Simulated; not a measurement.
Debugging a calculation of TiSi

Someone meant to compute TiSi with PBE, plane waves and PAW and wrote this input.

```yaml
crystal:
  lattice:
    - [1.816178, -2.117624, 0.0]
    - [1.816178, 2.117624, 0.0]
    - [0.0, 0.0, 3.803934]
  atoms:
    - { symbol: Ti, position: [0.5, 0.5, 0.0] }
    - { symbol: Si, position: [0.0, 0.0, 0.5] }
basis:
  ecutwfc: 420
kpoints:
  mp_grid: { grid: [16, 16, 12] }
hamiltonian:
  xc: pbe
scf:
  occupations: { method: fixed }
output:
  forces: true
  stress: true
  eigenvalues: true
```

The program printed (HF is the Harris–Foulkes energy, dr2 the density residual in eV):

```text
Pseudopotential: Ti, paw, valence charge 12, recommended cutoff 420 eV (normal)
Pseudopotential: Si, paw, valence charge 4, recommended cutoff 420 eV (normal)
Crystal: 2 atoms, lattice volume = 29.260 Å³
Basis set: ecut = 420 eV, 573 PW (Γ), exchange–correlation on 40×40×54 points (8 copies of the dense FFT grid, shifted against one another)
Bands: 12, of which v1, the nominal top of the filled ones, is band 8 counted from 1 (7 counted from 0)
Symmetry: 8 space group operations
Space group: Cmmm (ITA 65), of the structure as read, at distance tolerance 3.1e-5 Å
k-points: 511 of 3072
Initial density: superposition of atomic densities, corrected by the library's trained network
SCF iter   1: HF=-3136.478157 eV  Δρ=5.67e-3  dr2=5.22e-3
SCF iter   2: HF=-3136.476254 eV  Δρ=2.29e-3  dr2=1.07e-3
SCF iter   3: HF=-3136.476430 eV  Δρ=1.91e-3  dr2=1.68e-3
SCF iter   4: HF=-3136.476110 eV  Δρ=4.18e-4  dr2=2.45e-5
SCF iter   5: HF=-3136.476069 eV  Δρ=8.51e-5  dr2=5.74e-7
SCF iter   6: F=-3136.476069 eV  HF=-3136.476069 eV  Δρ=9.35e-6  dr2=9.53e-9
SCF 1 converged in 6 iterations: F = -3136.476069 eV  dr2 = 9.53e-9
SCF converged after 6 iterations
Free energy (F): -3136.476069 eV
E sigma→0 (E₀):  -3136.476069 eV
Fermi energy:    14.192595 eV
--- Forces (eV/Å), atoms counted from 1 ---
  atom   1  Ti     0.00000000     0.00000000     0.00000000
  atom   2  Si     0.00000000     0.00000000     0.00000000
--- Stress (GPa, compression-positive) ---
        1.736574       0.000000       0.000000
        0.000000       0.672135       0.000000
        0.000000       0.000000       0.138457
  P = ⅓ Tr σ = 0.8491 GPa (8.491 kbar)
```

**Question.** Which fault does the input hold?
A. A smearing wider than the gap allows
B. Fixed occupations on a metal
C. Two atoms' positions swapped
D. A Hubbard U on a species that isn't in the cell
E. Lattice vectors in bohr read as angstrom

**Answer.** B. Bands cross the Fermi level, so no fixed count of filled bands holds at every k-point. The cure is a smearing.

The change to the input:

```diff
 scf:
-  occupations: { method: fixed }
+  occupations: { method: gaussian, width: 0.1 }
```

The mended run converges, with a pressure of 0.03 GPa, no gap. The faulty run's energy lay 31.6 meV per atom higher. The faulty run also carried warnings: band overlap at count; metallic iterate.

Cost: of two timed runs behind this (PBE single point; inputs of 2 atoms), the shorter took 2.9 s of wall time and the longer 3 s, on 2 threads (processor not recorded). The program was a development build.
